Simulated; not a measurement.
# MgZnO2 (P3m1): further runs

The runs below take MgZnO2 through single point, equation of state, with PBEsol.

Program: an electronic-structure code. These are calculated values, not measurements. Logs are shortened: lines on timing, memory, paths and dates and some standing lists are left out, and cuts for length are marked.

### Step 1. The crystal as given

It takes space group P3m1 (No. 156, trigonal). Conventional cell: a = 3.306 Å, b = 3.306 Å, c = 5.209 Å, α = 90.00°, β = 90.00°, γ = 120.00°. Zn (site symmetry 3m) is surrounded by 4 O at 2.01 Å. Mg (site symmetry 3m) has 4 O at 1.99 to 2.01 Å as nearest neighbours. O (site symmetry 3m) is surrounded by 3 Mg at 1.99 Å and 1 Zn at 2.01 Å. O (site symmetry 3m) has 3 Zn at 2.01 Å and 1 Mg at 2.01 Å as nearest neighbours.

The cell comes from a database or a generator and needn't be the stable form of this composition.

### Step 2. Single point, PBEsol, 11.58 Å³/atom (volume scaled by 0.94)

Input file input.yaml:

```yaml
crystal:
  lattice:
    - [3.2382189873, 0.0, 0.0]
    - [-1.6191094936, 2.804379906, 0.0]
    - [0.0, 0.0, 5.1027619989]
  atoms:
    - { symbol: Zn, position: [0.6666666667, 0.3333333333, 0.003184] }
    - { symbol: Mg, position: [0.3333333333, 0.6666666667, 0.49674] }
    - { symbol: O, position: [0.6666666667, 0.3333333333, 0.389344] }
    - { symbol: O, position: [0.3333333333, 0.6666666667, 0.882732] }
kpoints:
  mp_grid: { grid: [9, 9, 5] }
scf:
  occupations: { method: fermi_dirac, width: 0.05 }
hamiltonian:
  xc: pbesol
  pseudopotentials: { kind: all_electron, lapw: { basis_error: 0.002 } }
output:
  forces: true
  stress: true
  eigenvalues: true
```

Potentials or basis: all-electron LAPW, scalar-relativistic.

Command:

```sh
$ dft run input.yaml --threads 2 --pin off --max-ram 6144MiB --backend cpu --events-out ev --progress --plain --runs-dir out
```

The log of the run:

```text
Warning: RAYON_NUM_THREADS=2 ignored (pool sized by the plan → 2); use --threads N
LAPW: plane waves up to 10.231 Å⁻¹, error target 2.0e-3 eV per atom; small_component_spin mean_spin; O in spheres of 0.881 Å, 8 of its electrons in bands, Dirac shells []; Mg in spheres of 1.067 Å, 10 of its electrons in bands, Dirac shells []; Zn in spheres of 1.087 Å, 20 of its electrons in bands, Dirac shells [] (how accurate: hamiltonian.pseudopotentials.lapw.basis_error, Limitations)
Engine: dft, x86_64-unknown-linux-gnu
Pseudopotentials: kind: all_electron
Pseudopotential: Zn, LAPW, valence charge 20, lapw/all_electron/scalar/gaussian/Zn, Koelling and Harmon's equation, gaussian nucleus
Pseudopotential: Mg, LAPW, valence charge 10, lapw/all_electron/scalar/gaussian/Mg, Koelling and Harmon's equation, gaussian nucleus
Pseudopotential: O, LAPW, valence charge 8, lapw/all_electron/scalar/gaussian/O, Koelling and Harmon's equation, gaussian nucleus
Functional definition: PBEsol
  exchange = pbesol_x
  correlation = pbesol_c
Crystal: 4 atoms, lattice volume = 46.339 Å³
Basis set: ecut = 398.827398186862 eV, 845 PW (Γ), exchange–correlation at level 2
Bands: 28, of which v1, the nominal top of the filled ones, is band 23 counted from 1 (22 counted from 0)
Symmetry: 6 space group operations
Space group: P3m1 (ITA 156), of the structure as read, at distance tolerance 3.6e-5 Å
k-points: 50 of 405 (time reversal used)
Non-local potential: Zn, projectors of the file, none
Non-local potential: Mg, projectors of the file, none
Non-local potential: O, projectors of the file, none
Initial density: superposition of atomic densities (chi_scale 0.1, normalization cell, long waves kept (reshape's long-wave potential 0.11 eV rms))
Initial wavefunctions: plane waves of lowest kinetic energy (no species holds an atomic orbital)
Functional: x = pbesol(κ = 0.804, μ = 0.12345679012345678), c = pbesol(β = 0.046)
iter 1 solved again at ethr=1.76e-2 eV; its pass at ethr=1.00e-1 eV (dr2=8.09e0 eV) is discarded
SCF iter   1: F=—  HF=-58364.967277 eV  |F-HF|=—  |Δ(HF+E_count)|=         —  Δρ=1.18e-1  dr2=8.09e0  ethr=1.76e-2  ⟨swp⟩=2.0  Hψ=8878  notcnv=0
preconditioner: auto → Resta (q_TF=auto, 2.725 Å⁻¹)  ε∞=4.7  [insulator: Δε(μ)=2.017 eV  Ē_g=14.490 eV  σ=0.050 eV  W_gap=1.00  n_scr=22 (ndim 8)  ℏωp=27.8 eV  f_vac=0.000  D(μ)=0.00/eV (n_scr^D=0)  ε∞_Penn≈4.7]
iter 2 solved again at ethr=6.02e-4 eV; its pass at ethr=1.76e-2 eV (dr2=2.77e-1 eV) is discarded
SCF iter   2: F=—  HF=-58361.573027 eV  |F-HF|=—  |Δ(HF+E_count)|=    3.39e0  Δρ=2.62e-2  dr2=2.76e-1  ethr=6.02e-4  ⟨swp⟩=2.0  Hψ=7462  notcnv=0
SCF iter   3: F=—  HF=-58361.384740 eV  |F-HF|=—  |Δ(HF+E_count)|=   1.88e-1  Δρ=2.70e-2  dr2=4.99e-1  ethr=6.00e-4  ⟨swp⟩=3.0  Hψ=4434  notcnv=0
SCF iter   4: F=—  HF=-58361.413522 eV  |F-HF|=—  |Δ(HF+E_count)|=         —  Δρ=1.00e-2  dr2=6.59e-2  ethr=6.00e-4  ⟨swp⟩=2.8  Hψ=4363  notcnv=0
the basis was enlarged: its passes take 411.6 KiB over the memory plan, 2 of 2 planned eigensolver slots
SCF iter   5: F=—  HF=-58361.294481 eV  |F-HF|=—  |Δ(HF+E_count)|=   1.19e-1  Δρ=3.73e-3  dr2=5.24e-3  ethr=1.43e-4  ⟨swp⟩=2.9  Hψ=4351  notcnv=0
SCF iter   6: F=—  HF=-58361.287526 eV  |F-HF|=—  |Δ(HF+E_count)|=   6.96e-3  Δρ=7.58e-4  dr2=4.75e-4  ethr=1.14e-5  ⟨swp⟩=3.0  Hψ=4365  notcnv=0
SCF iter   7: F=—  HF=-58361.287688 eV  |F-HF|=—  |Δ(HF+E_count)|=   1.62e-4  Δρ=4.18e-4  dr2=1.02e-4  ethr=1.03e-6  ⟨swp⟩=2.8  Hψ=4053  notcnv=0
SCF iter   8: F=—  HF=-58361.287684 eV  |F-HF|=—  |Δ(HF+E_count)|=   3.87e-6  Δρ=1.94e-4  dr2=2.57e-5  ethr=2.21e-7  ⟨swp⟩=3.0  Hψ=4244  notcnv=0
SCF iter   9: F=—  HF=-58361.287673 eV  |F-HF|=—  |Δ(HF+E_count)|=   1.04e-5  Δρ=6.79e-5  dr2=2.74e-6  ethr=5.58e-8  ⟨swp⟩=3.0  Hψ=4119  notcnv=0
SCF iter  10: F=—  HF=-58361.287674 eV  |F-HF|=—  |Δ(HF+E_count)|=   6.18e-7  Δρ=2.56e-5  dr2=3.36e-7  ethr=5.96e-9  ⟨swp⟩=2.0  Hψ=4000  notcnv=0
SCF iter  11: F=-58361.287674 eV  HF=-58361.287674 eV  |F-HF|=1.77e-8  |Δ(HF+E_count)|=   2.88e-7  Δρ=5.70e-6  dr2=1.78e-8  ethr=7.30e-10  ⟨swp⟩=3.0  Hψ=4380  notcnv=0
SCF 1 converged in 11 iterations: F = -58361.287674 eV  dr2 = 1.78e-8
SCF converged after 11 iterations
Free energy (F): -58361.287674 eV
Harris-Foulkes:  -58361.287674 eV  (|F-HF|=1.77e-8)
Internal energy: -58361.287674 eV  (E = F + TS)
E sigma→0 (E₀):  -58361.287674 eV
Fermi energy:    8.255973 eV
--- Per-component energies (eV) ---
  E_band       = -2898.239279
  E_kinetic    = 59253.980198
  E_xc         = -2802.713778
  E_electrostatic = -114812.554094  (all electrons and nuclei)
  E_smearing   = -0.000000  (= −TS)
  E_closure    = 0.000000  (closes the sum)
  E_atoms      = -58339.302492  (free atoms, spherical and without spin; not in F)
  Σ components = -58361.287674   (vs F -58361.287674, Δ=0.00e0)
  Basis errors (estimates in eV, not in F): energy 7.1e-4 per atom: plane waves 6.2e-4 (3.8e-4 summed), levels above the bands 1.2e-99, relativity 1.1e-7, radial functions 8.6e-5, core shells 1.6e-9; eigenvalues (radial functions only) 2.3e-5; not estimated: angular momenta, meshes, grids; target (lapw.basis_error) 2.0e-3; muffin-tin radii O 0.881 Å, Mg 1.067 Å, Zn 1.087 Å
--- Forces (eV/Å), atoms counted from 1 ---
  atom   1  Zn    -0.00000000     0.00000000     0.02205445
  atom   2  Mg    -0.00000000     0.00000000    -0.02812028
  atom   3  O      0.00000000     0.00000000    -0.09600073
  atom   4  O      0.00000000     0.00000000     0.10205885
  max |Σ_I F_I| component: 7.71e-6 eV/Å
--- Stress (GPa, compression-positive) ---
        2.972904       0.000000      -0.000000
       -0.000000       2.972904      -0.000000
       -0.000000       0.000000       2.402058
  P = ⅓ Tr σ = 2.7826 GPa (27.826 kbar)
--- Band table (eV; the first three rows and the last of 50) ---
  k-point 0: bands = ["-495.2368", "-494.6713", "-115.4678", "-69.8231", "-69.8149", "-69.8149", "-64.7844", "-31.7626", "-31.7311", "-31.7311", "-10.1513", "-9.2439", "1.9915", "1.9915", "2.2948", "2.8469", "3.1074", "3.1074", "5.9353", "5.9353", "7.0745", "7.3159", "7.3159", "9.0900", "14.1540", "16.2963", "20.7106", "20.7106"]
  k-point 1: bands = ["-495.2368", "-494.6713", "-115.4678", "-69.8231", "-69.8149", "-69.8149", "-64.7844", "-31.7627", "-31.7311", "-31.7311", "-10.0881", "-9.3161", "1.9906", "1.9906", "2.1107", "3.1002", "3.1002", "3.1444", "5.9653", "5.9653", "6.6005", "7.2980", "7.2980", "9.7646", "13.6514", "16.8040", "20.6023", "20.6023"]
  k-point 2: bands = ["-495.2368", "-494.6713", "-115.4678", "-69.8231", "-69.8149", "-69.8149", "-64.7844", "-31.7628", "-31.7311", "-31.7311", "-9.9486", "-9.4700", "1.9462", "1.9890", "1.9890", "3.0887", "3.0887", "3.5266", "6.0155", "6.0155", "6.0205", "7.2673", "7.2673", "10.9300", "12.6538", "17.9679", "19.6081", "20.4592"]
  k-point 49: bands = ["-495.2368", "-494.6713", "-115.4676", "-69.8229", "-69.8166", "-69.8163", "-64.7820", "-31.7602", "-31.7579", "-31.7503", "-9.3684", "-8.9934", "2.1317", "2.3714", "2.5213", "2.8726", "3.0663", "3.4491", "3.9678", "4.6481", "5.2089", "6.0363", "6.3766", "15.0494", "15.5052", "15.7776", "16.2060", "16.8143"]
```

It took 20 s on 2 threads of Intel Xeon Platinum 8488C (Sapphire Rapids), shared host; peak memory 0.49 GiB.

Results:

```yaml
Free_energy: -58361.2877 eV
Pressure: 2.8 GPa
Largest_force: 0.102 eV/Å
Band_gap_on_the_k_mesh: 1.77 eV, direct
```

### Step 3. Single point, PBEsol, 11.83 Å³/atom (volume scaled by 0.96)

Edit input.yaml of step 2 so:

```diff
@@ -2,5 +2,5 @@
   lattice:
-    - [3.2382189873, 0.0, 0.0]
-    - [-1.6191094936, 2.804379906, 0.0]
-    - [0.0, 0.0, 5.1027619989]
+    - [3.2610240978, 0.0, 0.0]
+    - [-1.6305120488, 2.824129711, 0.0]
+    - [0.0, 0.0, 5.1386981266]
   atoms:
```

Potentials or basis: all-electron LAPW, scalar-relativistic.

Command:

```sh
$ dft run input.yaml --threads 2 --pin off --max-ram 6144MiB --backend cpu --events-out ev --progress --plain --runs-dir out
```

Wall time 20 s (2 threads of Intel Xeon Platinum 8488C (Sapphire Rapids), shared host); peak memory 0.49 GiB.

It converged, with:

* Free energy: -58361.2957 eV
* Pressure: -0.1 GPa
* Largest force: 0.124 eV/Å
* Band gap on the k mesh: 1.72 eV, direct

### Step 4. Single point, PBEsol, 12.08 Å³/atom (volume scaled by 0.98)

Edit input.yaml of step 3 so:

```diff
@@ -2,5 +2,5 @@
   lattice:
-    - [3.2610240978, 0.0, 0.0]
-    - [-1.6305120488, 2.824129711, 0.0]
-    - [0.0, 0.0, 5.1386981266]
+    - [3.2835146298, 0.0, 0.0]
+    - [-1.6417573149, 2.8436070831, 0.0]
+    - [0.0, 0.0, 5.1741385439]
   atoms:
```

Command:

```sh
$ dft run input.yaml --threads 2 --pin off --max-ram 6144MiB --backend cpu --events-out ev --progress --plain --runs-dir out
```

Run time: 19 s. Hardware: 2 threads of Intel Xeon Platinum 8488C (Sapphire Rapids), shared host; peak memory 0.48 GiB.

The run converged. Its results:

| Property | Result |
| --- | --- |
| Free energy | -58361.2868 eV |
| Pressure | -2.7 GPa |
| Largest force | 0.148 eV/Å |
| Band gap on the k mesh | 1.68 eV, direct |

### Step 5. Single point, PBEsol, 12.32 Å³/atom

Edit input.yaml of step 4 so:

```diff
@@ -2,5 +2,5 @@
   lattice:
-    - [3.2835146298, 0.0, 0.0]
-    - [-1.6417573149, 2.8436070831, 0.0]
-    - [0.0, 0.0, 5.1741385439]
+    - [3.3057012125, 0.0, 0.0]
+    - [-1.6528506062, 2.8628212273, 0.0]
+    - [0.0, 0.0, 5.2091]
   atoms:
```

Command:

```sh
$ dft run input.yaml --threads 2 --pin off --max-ram 6144MiB --backend cpu --events-out ev --progress --plain --runs-dir out
```

Wall time 21 s (2 threads of Intel Xeon Platinum 8488C (Sapphire Rapids), shared host); peak memory 0.49 GiB.

It converged, with:

```yaml
Free_energy: -58361.2627 eV
Pressure: -5.1 GPa
Largest_force: 0.170 eV/Å
Band_gap_on_the_k_mesh: 1.63 eV, direct
```

### Step 6. Single point, PBEsol, 12.57 Å³/atom (volume scaled by 1.02)

Edit input.yaml of step 5 so:

```diff
@@ -2,5 +2,5 @@
   lattice:
-    - [3.3057012125, 0.0, 0.0]
-    - [-1.6528506062, 2.8628212273, 0.0]
-    - [0.0, 0.0, 5.2091]
+    - [3.3275939115, 0.0, 0.0]
+    - [-1.6637969557, 2.8817808608, 0.0]
+    - [0.0, 0.0, 5.2435983564]
   atoms:
```

Potentials or basis: all-electron LAPW, scalar-relativistic.

Command:

```sh
$ dft run input.yaml --threads 2 --pin off --max-ram 6144MiB --backend cpu --events-out ev --progress --plain --runs-dir out
```

It took 25 s on 2 threads of Intel Xeon Platinum 8488C (Sapphire Rapids), shared host; peak memory 0.49 GiB.

The run converged. Its results:

| Item | Value |
| --- | --- |
| Free energy | -58361.2250 eV |
| Pressure | -7.1 GPa |
| Largest force | 0.189 eV/Å |
| Band gap on the k mesh | 1.58 eV, direct |

### Step 7. Single point, PBEsol, 12.82 Å³/atom (volume scaled by 1.04)

Edit input.yaml of step 6 so:

```diff
@@ -2,5 +2,5 @@
   lattice:
-    - [3.3275939115, 0.0, 0.0]
-    - [-1.6637969557, 2.8817808608, 0.0]
-    - [0.0, 0.0, 5.2435983564]
+    - [3.3492022697, 0.0, 0.0]
+    - [-1.6746011348, 2.9004942479, 0.0]
+    - [0.0, 0.0, 5.2776486504]
   atoms:
```

Command:

```sh
$ dft run input.yaml --threads 2 --pin off --max-ram 6144MiB --backend cpu --events-out ev --progress --plain --runs-dir out
```

It took 20 s on 2 threads of Intel Xeon Platinum 8488C (Sapphire Rapids), shared host; peak memory 0.49 GiB.

Results (log left out):

- Free energy: -58361.1752 eV
- Pressure: -9.0 GPa
- Largest force: 0.206 eV/Å
- Band gap on the k mesh: 1.54 eV, direct

### Step 8. Single point, PBEsol, 13.06 Å³/atom (volume scaled by 1.06)

Edit input.yaml of step 7 so:

```diff
@@ -2,5 +2,5 @@
   lattice:
-    - [3.3492022697, 0.0, 0.0]
-    - [-1.6746011348, 2.9004942479, 0.0]
-    - [0.0, 0.0, 5.2776486504]
+    - [3.3705353434, 0.0, 0.0]
+    - [-1.6852676716, 2.9189692317, 0.0]
+    - [0.0, 0.0, 5.3112651533]
   atoms:
```

Command:

```sh
$ dft run input.yaml --threads 2 --pin off --max-ram 6144MiB --backend cpu --events-out ev --progress --plain --runs-dir out
```

It took 21 s on 2 threads of Intel Xeon Platinum 8488C (Sapphire Rapids), shared host; peak memory 0.48 GiB.

The run converged. Its results:

| Property | Result |
| --- | --- |
| Free energy | -58361.1144 eV |
| Pressure | -10.7 GPa |
| Largest force | 0.220 eV/Å |
| Band gap on the k mesh | 1.49 eV, direct |

### Step 9. Equation of state, PBEsol

Potentials or basis: all-electron LAPW, scalar-relativistic.

No new run: the results of the series are fitted here.

What came out:

- Equilibrium volume: 11.82 Å³/atom
- Bulk modulus at fixed shape and positions: 132 GPa
- Pressure derivative of the bulk modulus: 4.3

Energy against volume, from the lowest point:
```
volume (Å³/atom)  energy (meV/atom)
          11.585               2.00
          11.831               0.00
          12.078               2.23
          12.324               8.24
          12.571              17.66
          12.817              30.12
          13.064              45.31
```

Caveat: the cell was scaled at fixed shape and fractional positions, which overstates the stiffness of a crystal with free parameters, most of all of layers and chains.
